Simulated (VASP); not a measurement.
The system is GaAs.

```
Ga As
1.0
     3.99359    0.00000    0.00000
    -1.99680    3.45855    0.00000
     0.00000    0.00000    6.58611
Ga As
2 2
Direct
  0.33333 0.66667 0.99998
  0.66667 0.33333 0.49998
  0.33333 0.66667 0.37402
  0.66667 0.33333 0.87402
```

Measurements of this composition are mostly on another form, of space group No. 216.

* Program: VASP 6.6.1
* Task: relaxation of cell and atoms
* Functional: PBE
* Potentials or basis: VASP PAW PBE potentials, release 64 (Ga_d, As)
* Cutoff: 600 eV
* k mesh: 12 × 12 × 5
* Occupations: gaussian, width 0.03 eV
* Spin: no spin polarisation

At the start: pressure 2.9 GPa; volume 22.74 Å³/atom.

Task: Where does the relaxation end?

Result: Over 5 steps the energy falls by 8.9 meV/atom and the volume is 23.74 Å³/atom (+4.4 %); space group P6_3mc (No. 186, to 0.05 Å).

Step by step:
| step | energy change (eV) | largest force (eV/Å) | pressure (GPa) | volume (Å³) |
| --- | --- | --- | --- | --- |
| 1 | 0.0000 | 0.0135 | 2.91 | 90.97 |
| 2 | -0.0315 | 0.0185 | -0.88 | 96.51 |
| 3 | -0.0357 | 0.0102 | -0.02 | 95.04 |
| 4 | -0.0357 | 0.0100 | 0.10 | 94.96 |
| 5 | -0.0357 | 0.0014 | 0.04 | 94.97 |

Final structure:
```cif
data_structure
_symmetry_space_group_name_H-M 'P 1'
_symmetry_Int_Tables_number 1
_cell_length_a 4.0515
_cell_length_b 4.0515
_cell_length_c 6.6808
_cell_angle_alpha 90.000
_cell_angle_beta 90.000
_cell_angle_gamma 120.000
_cell_volume 94.97
loop_
_atom_site_label
_atom_site_type_symbol
_atom_site_fract_x
_atom_site_fract_y
_atom_site_fract_z
_atom_site_occupancy
Ga1 Ga 0.33333 0.66667 0.99999 1
Ga2 Ga 0.66667 0.33333 0.49999 1
As1 As 0.33333 0.66667 0.37401 1
As2 As 0.66667 0.33333 0.87401 1
```

The PBE cell relaxation behind this (4 atoms in its input) needed 3.9 min on 2 MPI ranks of Intel Xeon Platinum 8488C (Sapphire Rapids). Launch command: `mpirun -np 2 vasp_std > vasp.out`. The host was shared with other jobs.
